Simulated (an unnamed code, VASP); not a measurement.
# Two plane-wave programs on AlP

Contents of POSCAR:

```
AlP
1.0
    3.8540855059      0.0000000028      0.0001954653
   -1.9270427505      3.3377359580     -0.0001954653
    1.9272041595     -1.1126718403      3.1716732197
Al P
1 1
Direct
   -0.0003780142      0.0003780142      0.0011217655
    0.7503780142      0.2496219858      0.7488782345
```

File INCAR.step1:

```
SYSTEM = AlP
PREC = Accurate
ENCUT = 520
ISMEAR = 0
SIGMA = 0.02
LREAL = .False.
LASPH = .True.
NELM = 100
NBANDS = 11
GGA = PE
ALGO = Normal
EDIFF = 1E-4
LWAVE = .True.
LCHARG = .False.
```

INCAR.step2

```
SYSTEM = AlP
PREC = Accurate
ENCUT = 520
EDIFF = 1E-7
ISMEAR = 0
SIGMA = 0.02
LREAL = .False.
LASPH = .True.
NELM = 100
ALGO = Normal
ISIF = 2
LWAVE = .False.
LCHARG = .False.
METAGGA = R2SCAN
LMIXTAU = .True.
NBANDS = 11
ISTART = 1
```

Contents of KPOINTS:

```
regular mesh
0
Gamma
  9 9 8
  0 0 0
```

Input for the unnamed code:

```yaml
crystal:
  lattice:
    - [3.8540855059, 2.8e-09, 0.0001954653]
    - [-1.9270427505, 3.337735958, -0.0001954653]
    - [1.9272041595, -1.1126718403, 3.1716732197]
  atoms:
    - { symbol: Al, position: [-0.0003780142, 0.0003780142, 0.0011217655] }
    - { symbol: P, position: [0.7503780142, 0.2496219858, 0.7488782345] }
basis:
  ecutwfc: 500
kpoints:
  mp_grid: { grid: [9, 9, 8] }
  band_path: { path: [VBM, CBM], npoints: 2 }
hamiltonian:
  xc: r2scan
scf:
  occupations: { method: gaussian, width: 0.02 }
output:
  forces: true
  stress: true
  eigenvalues: true
```

Change from the starting cell: band edges of the strained film's bulk.

Alike in both runs: task single point; functional r2SCAN; k mesh 9 × 9 × 8; occupations gaussian, width 0.02 eV; no spin polarisation.

```csv
,VASP,unnamed code
version,VASP 6.6.1,unnamed code
potentials or method,"VASP PAW PBE potentials, release 64 (Al, P)","scalar-relativistic, plane waves, PAW"
plane-wave cutoff (eV),520,500
valence electrons in the cell,8,8
```

```tsv
	VASP	unnamed code	unnamed code less VASP
gap on the k mesh at the Fermi level (eV)	1.97	1.97	-0.002
least direct gap on the mesh (eV)	3.95	3.95	-0.001
pressure (GPa)	0.4	0.7	+0.31
largest component of the traceless stress (GPa)	0.71	0.71	-0.004
```

Caveats: the PAW data sets were made with another functional, which shifts forces and pressure a little (VASP); an odd mesh through Γ misses points on the zone boundary, where band edges often lie.
